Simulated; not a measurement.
**Where the states of PbI2 lie**

```yaml
crystal:
  lattice:
    - [2.27850, 1.31549, 6.97900]
    - [-2.27850, 1.31549, 6.97900]
    - [0.00000, -2.63099, 6.97900]
  atoms:
    - { symbol: Pb, position: [0.00000, 0.00000, 0.00000] }
    - { symbol: I, position: [0.24500, 0.24500, 0.24500] }
    - { symbol: I, position: [0.75500, 0.75500, 0.75500] }
```

The cell is COD entry 9009142, as deposited and not checked against the literature; nothing was relaxed.

Spin–orbit coupling is left out, though it moves levels of the heavy atoms by tenths of an eV or more.

Level of theory: DFT, PBE, all-electron LAPW, scalar-relativistic.

Numerical set-up: a Γ-centred 8×8×8 k mesh, Fermi–Dirac smearing of 0.02 eV, basis error target 1 meV/atom, no spin polarisation.

**Question.** Which of the resolved shells contributes most in the top eV of the valence band?

**Answer.** I 5p, with 90 % of all states there; Pb 6s follows with 7 %.

**Question.** Tabulate the density of states.

**Answer.** States per eV and cell, averaged over 0.4 eV, from -12.3 to 6.7 eV, with energies (bin centres) from the valence-band top; empty bins are left out. The partial columns, the largest 4 alone, are projections on Löwdin-orthogonalised atomic shells (those that the program's projection atoms carry: the occupied ones and, for some elements, an empty d or f shell; other empty shells have no column), summed over atoms of an element. Weights on diffuse s and p shells depend on that basis and aren't pure angular character.
| E (eV) | total | I 5p | Pb 6p | I 5s | Pb 6s |
| --- | --- | --- | --- | --- | --- |
| -12.2 | 0.78 | 0.01 | 0.03 | 0.64 | 0.09 |
| -11.8 | 3.28 | 0.03 | 0.29 | 2.81 | 0.15 |
| -11.4 | 5.94 | 0.01 | 0.32 | 5.52 | 0.04 |
| -7.4 | 3.39 | 0.50 | 0.00 | 0.14 | 2.73 |
| -7.0 | 1.60 | 0.23 | 0.00 | 0.20 | 1.17 |
| -6.6 | 0.01 | 0.00 | 0.00 | 0.00 | 0.01 |
| -3.4 | 0.40 | 0.27 | 0.12 | 0.00 | 0.00 |
| -3.0 | 2.73 | 1.91 | 0.76 | 0.03 | 0.00 |
| -2.6 | 2.85 | 2.12 | 0.66 | 0.04 | 0.02 |
| -2.2 | 4.38 | 3.38 | 0.90 | 0.05 | 0.03 |
| -1.8 | 3.33 | 2.71 | 0.56 | 0.03 | 0.02 |
| -1.4 | 4.52 | 4.13 | 0.31 | 0.02 | 0.03 |
| -1.0 | 5.97 | 5.71 | 0.12 | 0.01 | 0.07 |
| -0.6 | 3.25 | 2.90 | 0.04 | 0.01 | 0.28 |
| -0.2 | 2.57 | 2.17 | 0.03 | 0.00 | 0.35 |
| 2.2 | 0.02 | 0.00 | 0.02 | 0.00 | 0.00 |
| 2.6 | 0.55 | 0.07 | 0.42 | 0.05 | 0.00 |
| 3.0 | 2.43 | 0.45 | 1.72 | 0.14 | 0.00 |
| 3.4 | 3.80 | 0.81 | 2.65 | 0.11 | 0.00 |
| 3.8 | 4.83 | 1.22 | 3.24 | 0.08 | 0.00 |
| 4.2 | 3.37 | 1.04 | 2.01 | 0.04 | 0.00 |
| 5.0 | 0.03 | 0.00 | 0.00 | 0.00 | 0.00 |
| 5.4 | 0.58 | 0.00 | 0.00 | 0.00 | 0.00 |
| 5.8 | 1.31 | 0.01 | 0.00 | 0.00 | 0.00 |
| 6.2 | 1.98 | 0.01 | 0.01 | 0.00 | 0.00 |
| 6.6 | 1.71 | 0.01 | 0.01 | 0.00 | 0.00 |

Cost: the run behind this (3 atoms in its input) took 71 s (wall time) on one thread (processor not recorded). The program was a development build.
